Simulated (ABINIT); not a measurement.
The system is NdN.

```xyz
2
Lattice="0.0000 2.5660 2.5660 2.5660 0.0000 2.5660 2.5660 2.5660 0.0000" Properties=species:S:1:pos:R:3 pbc="T T T"
Nd    2.5660    2.5660    2.5660
N     0.0000    0.0000    0.0000
```

```yaml
Program: ABINIT 10.8.3 (patched build)
Task: relaxation of cell and atoms
Functional: PBEsol
Potentials_or_basis: JTH PAW PBE v2.0
Cutoff: 707 eV
k_mesh: 7 × 7 × 7
Occupations: fermi-dirac, width 0.05 eV
Spin: collinear spin, ferromagnetic start
Starting_moments: "[3.0, 0.0] μB"
```

At the start: pressure -8.9 GPa; volume 16.90 Å³/atom.

**Question.** How do energy, volume and symmetry change on relaxing?

**Answer.** Over 5 steps the energy falls by 41.1 meV/atom and the volume is 15.53 Å³/atom (-8.1 %); space group Fm-3m (No. 225, to 0.05 Å); moment 2.97 μB per cell.

The path:
```
step  energy change (eV)  largest force (eV/Å)  pressure (GPa)  volume (Å³)
   1              0.0000                0.0000           -8.86        33.79
   2             -0.0433                0.0000           -6.35        32.88
   3             -0.0816                0.0000            0.90        30.85
   4             -0.0822                0.0000           -0.12        31.08
   5             -0.0822                0.0000            0.00        31.05
```

Final structure:
```xyz
2
Lattice="0.0000 2.4948 2.4948 2.4948 0.0000 2.4948 2.4948 2.4948 0.0000" Properties=species:S:1:pos:R:3 pbc="T T T"
Nd    2.4948    2.4948    2.4948
N     0.0000    0.0000    0.0000
```

Caveat: the magnetic or orbital state may not be the lowest; the PAW data sets were made with another functional, which shifts forces and pressure a little; without U or exact exchange the f levels are misplaced, which can close gaps and shift moments and volumes.

Time and hardware: the PBEsol cell relaxation behind this (2 atoms in its input) took 6.6 min (wall time) on one thread of Arm Neoverse V2. Command: `abinit run.abi > log 2>&1`. The host was shared, so the time is rough.
